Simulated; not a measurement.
**HgS: strain and displacement**

```xyz
2
Lattice="0.0000 2.9290 2.9290 2.9290 0.0000 2.9290 2.9290 2.9290 0.0000" Properties=species:S:1:pos:R:3 pbc="T T T"
Hg    0.0000    0.0000    0.0000
S     4.3935    4.3935    4.3935
```

Atom numbers follow the list: Hg1, S2.

Conventional cell: a = 5.858 Å, b = 5.858 Å, c = 5.858 Å, α = 90.00°, β = 90.00°, γ = 90.00°. Hg (atom 1) has 4 S at 2.54 Å as nearest neighbours. S (atom 2) has 4 Hg at 2.54 Å as nearest neighbours.

The cell is COD entry 1011368, as deposited and not checked against the literature; nothing was relaxed.

Spin–orbit coupling is left out, though it moves levels of the heavy atoms by tenths of an eV or more.

These are results of DFT, PBE, all-electron LAPW, scalar-relativistic, not measurements.

The runs use a Γ-centred 8×8×8 k mesh, Fermi–Dirac smearing of 0.02 eV, basis error target 1 meV/atom, no spin polarisation.

The unchanged cell is at 4.05 GPa, so energy changes include a term −P ΔV where the volume moves.

In a metal, stresses and small energies carry noise from the k mesh.

x, y and z are the Cartesian axes of the cell as listed; fractional coordinates follow a strain, and an engineering shear is twice the off-diagonal strain component.

(1) With this change (x and y strained by +1.5 %, z held), what becomes of the energy and stress?

(2) With this change (equal xy, yz and zx engineering shear strains of -3 %), what becomes of the energy and stress and forces?

(3) With this change (atom 1 (Hg) moved by (0.1414, 0.1414, 0.0000) Å), what becomes of the energy and stress and forces?

(4) What force constant does this one finite step give for Hg1 along its displacement (all its periodic images move with it)?

## Answers

(1) Energy change -14 meV/atom; stress change (xx, yy, zz, yz, xz, xy) -2.00, -2.00, -1.81, 0.00, 0.00, 0.00 GPa, compression positive.

(2) Energy change +12 meV/atom; stress change (xx, yy, zz, yz, xz, xy) 0.29, 0.29, 0.29, 1.69, 1.69, 1.69 GPa, compression positive; change of the force on S2 (-0.208, -0.208, -0.208) eV/Å.

(3) Energy change +35 meV/atom; stress change (xx, yy, zz, yz, xz, xy) 0.67, 0.67, 1.37, -2.86, -2.86, 1.29 GPa, compression positive; change of the force on Hg1 (-0.533, -0.533, 0.348) eV/Å.

(4) k = −ΔF·u/|u|² = 3.77 eV/Å², so the force pulls the atom back.

Timing: 4 timed runs behind this (inputs of 2 atoms) needed 11 to 67 s of wall time each, on one thread of AMD EPYC 7R43 (Zen 3), where recorded. Launch command of the longest: `dft run input.yaml --threads 1 --pin off --max-ram 2048MiB --backend cpu --events-out ev --progress --plain --runs-dir out`. Some hosts were shared with other jobs. The program was a development build.
